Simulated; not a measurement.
A plane-wave DFT run (scalar-relativistic PAW potentials unless the input names others): input and command.

```yaml
crystal:
  lattice:
    - [3.3872292745, 0.0, 0.0]
    - [0.0, 4.275813259, 0.0]
    - [0.0, 0.0, 25.6895331474]
  atoms:
    - { symbol: Ta, position: [0.5, 0.0, 0.2919476955] }
    - { symbol: Ru, position: [0.0, 0.5, 0.2919476955] }
    - { symbol: Ta, position: [0.5, 0.5, 0.3751686173] }
    - { symbol: Ru, position: [0.0, 0.0, 0.3751686173] }
    - { symbol: Ta, position: [0.5, 0.0, 0.4583895391] }
    - { symbol: Ru, position: [0.0, 0.5, 0.4583895391] }
    - { symbol: Ta, position: [0.5, 0.5, 0.5416104609] }
    - { symbol: Ru, position: [0.0, 0.0, 0.5416104609] }
    - { symbol: Ta, position: [0.5, 0.0, 0.6248313827] }
    - { symbol: Ru, position: [0.0, 0.5, 0.6248313827] }
    - { symbol: Ta, position: [0.5, 0.5, 0.7080523045] }
    - { symbol: Ru, position: [0.0, 0.0, 0.7080523045] }
basis:
  ecutwfc: 420
  xc_grid: 1
kpoints:
  mp_grid: { grid: [10, 8, 1] }
hamiltonian:
  xc: pbesol
scf:
  occupations: { method: gaussian, width: 0.1 }
output:
  forces: true
  eigenvalues: true
  stress: true
efield:
  axis: 3
  dipole_correction: true
  ramp_width: 0.04
```

```bash
dft run input.yaml --threads 2 --pin off --max-ram 5120MiB --backend cpu --events-out ev --progress --plain --runs-dir out
```

Abridged log:
```
Basis set: ecut = 420 eV, 7293 PW (Γ)
Bands: 105, of which v1, the nominal top of the filled ones, is band 87 counted from 1 (86 counted from 0)
Symmetry: 4 space group operations
k-points: 30 of 80
SCF iter   1: F=—  HF=-93736.419288 eV  |F-HF|=—  |Δ(HF+E_count)|=         —  Δρ=8.23e-3  dr2=4.07e-1  ethr=1.77e-3  p=0.000 e·Å  D=8.13e-14 V/Å  ΔV_dip= 0.00 eV  dr2_dipole=1.24e-6  V_vac-E_F(+/−)=4.56/4.56 eV  ⟨swp⟩=8.3  Hψ=14883  notcnv=0
efield: sawtooth ramp at fractional position 0.9800 (placed from the atoms, in the widest stretch of the axis that holds none; the zero of the levels goes with the place), width 0.0400; the density the first Hamiltonian is built on has a dipole p = 0.000 e·Å; the dipole correction subtracts the counter field D = 8.13e-14 V/Å, which shifts the + side's vacuum level by  0.00 eV against the − side's; the planar-averaged density in the ramp window peaks in size at 2.2e-5 e/Å³
SCF iter   2: F=—  HF=-93736.402832 eV  |F-HF|=—  |Δ(HF+E_count)|=   1.65e-2  Δρ=6.46e-3  dr2=2.29e-1  ethr=2.34e-4  p=0.000 e·Å  D=7.50e-6 V/Å  ΔV_dip= 0.00 eV  dr2_dipole=2.27e-6  V_vac-E_F(+/−)=4.85/4.85 eV  ⟨swp⟩=2.0  Hψ=4967  notcnv=0  defer=249
SCF iter   3: F=—  HF=-93736.381315 eV  |F-HF|=—  |Δ(HF+E_count)|=   2.15e-2  Δρ=1.25e-3  dr2=1.03e-2  ethr=1.32e-4  p= 0.000 e·Å  D=-2.76e-5 V/Å  ΔV_dip=0.00 eV  dr2_dipole=2.37e-6  V_vac-E_F(+/−)=4.80/4.80 eV  ⟨swp⟩=2.0  Hψ=4099  notcnv=0  defer=249
SCF iter   4: F=—  HF=-93736.380857 eV  |F-HF|=—  |Δ(HF+E_count)|=   4.58e-4  Δρ=3.10e-4  dr2=4.78e-4  ethr=5.89e-6  p= 0.000 e·Å  D=-1.32e-6 V/Å  ΔV_dip=0.00 eV  dr2_dipole=1.64e-7  V_vac-E_F(+/−)=4.83/4.83 eV  ⟨swp⟩=3.0  Hψ=4542  notcnv=0  defer=249
SCF iter   5: F=—  HF=-93736.380876 eV  |F-HF|=—  |Δ(HF+E_count)|=   1.89e-5  Δρ=8.63e-5  dr2=3.61e-5  ethr=2.75e-7  p= 0.000 e·Å  D=-5.94e-6 V/Å  ΔV_dip=0.00 eV  dr2_dipole=4.87e-8  V_vac-E_F(+/−)=4.84/4.84 eV  ⟨swp⟩=2.4  Hψ=4118  notcnv=0  defer=249
SCF iter   6: F=—  HF=-93736.380872 eV  |F-HF|=—  |Δ(HF+E_count)|=   3.69e-6  Δρ=3.08e-5  dr2=4.91e-6  ethr=2.07e-8  p=0.000 e·Å  D=4.48e-7 V/Å  ΔV_dip= 0.00 eV  dr2_dipole=7.60e-9  V_vac-E_F(+/−)=4.85/4.85 eV  ⟨swp⟩=2.9  Hψ=5903  notcnv=0  defer=39
SCF iter   7: F=—  HF=-93736.380874 eV  |F-HF|=—  |Δ(HF+E_count)|=   1.34e-6  Δρ=8.69e-6  dr2=6.19e-7  ethr=2.82e-9  p= 0.000 e·Å  D=-7.25e-7 V/Å  ΔV_dip=0.00 eV  dr2_dipole=1.14e-10  V_vac-E_F(+/−)=4.85/4.85 eV  ⟨swp⟩=2.2  Hψ=4184  notcnv=0  defer=24
SCF iter   8: F=—  HF=-93736.380874 eV  |F-HF|=—  |Δ(HF+E_count)|=   4.34e-7  Δρ=5.45e-6  dr2=1.41e-7  ethr=5.75e-11  p=0.000 e·Å  D=8.05e-7 V/Å  ΔV_dip= 0.00 eV  dr2_dipole=3.37e-11  V_vac-E_F(+/−)=4.85/4.85 eV  ⟨swp⟩=14.5  Hψ=16806  notcnv=0
SCF iter   9: F=-93736.380874 eV  HF=-93736.380874 eV  |F-HF|=2.98e-9  |Δ(HF+E_count)|=   6.20e-9  Δρ=1.67e-6  dr2=1.88e-8  ethr=5.75e-11  p= 0.000 e·Å  D=-3.72e-7 V/Å  ΔV_dip=0.00 eV  dr2_dipole=1.61e-11  V_vac-E_F(+/−)=4.85/4.85 eV  ⟨swp⟩=5.1  Hψ=11725  notcnv=0
SCF 1 converged in 9 iterations: F = -93736.380874 eV  dr2 = 1.88e-8
SCF converged after 9 iterations
Free energy (F): -93736.380874 eV
Harris-Foulkes:  -93736.380874 eV  (|F-HF|=2.98e-9)
Internal energy: -93736.303863 eV  (E = F + TS)
E sigma→0 (E₀):  -93736.342368 eV
Entropy (-TS):   -0.077011 eV (-6.418 meV/atom)
Fermi energy:    8.502821 eV
Dipole field:    D = -0.000004 V/Å  (p = -0.000009 e·Å, saw-weighted, corrected)
Work function:   Φ+ = 4.8538 eV   Φ− = 4.8537 eV
Levels:          The Fermi level and band energies are counted from a zero that moves with the ramp; work functions are not
--- Forces (eV/Å), atoms counted from 1 ---
  atom   1  Ta     0.00000000     0.00000000    -0.17973156
  atom   2  Ru     0.00000000     0.00000000     1.14303407
  atom   3  Ta     0.00000000     0.00000000    -0.71385183
  atom   4  Ru     0.00000000     0.00000000    -0.32614782
  atom   5  Ta     0.00000000     0.00000000    -0.02835123
  atom   6  Ru     0.00000000     0.00000000     0.05237342
  atom   7  Ta     0.00000000     0.00000000     0.02835594
  atom   8  Ru     0.00000000     0.00000000    -0.05237281
  atom   9  Ta     0.00000000     0.00000000     0.71386246
  atom  10  Ru     0.00000000     0.00000000     0.32615585
  atom  11  Ta     0.00000000     0.00000000     0.17971344
  atom  12  Ru     0.00000000     0.00000000    -1.14302170
--- Stress (GPa, compression-positive) ---
       -6.771704       0.000000       0.000000
        0.000000      -3.348341       0.000000
        0.000000       0.000000      -1.583518
  P = ⅓ Tr σ = -3.9012 GPa (-39.012 kbar)
```

Apart from outputs and empty bands, the input differs from a reference run on usual settings in basis.xc_grid: not typed → 1. The reference, at the same geometry (not necessarily relaxed), gave pressure -3.90 GPa (averaged over a cell that holds vacuum), largest force 1.143 eV/Å, no gap on the mesh. This run converged in 9 SCF iterations (reference: 9) with an energy at zero smearing within 0.01 meV/atom of the reference's, pressure -3.90 GPa (averaged over a cell that holds vacuum), largest force 1.143 eV/Å, no gap on the mesh.

The run took 63 s on 2 threads of Intel(R) Xeon(R) Platinum 8488C (Sapphire Rapids) (shared host), peak memory 1.2 GiB.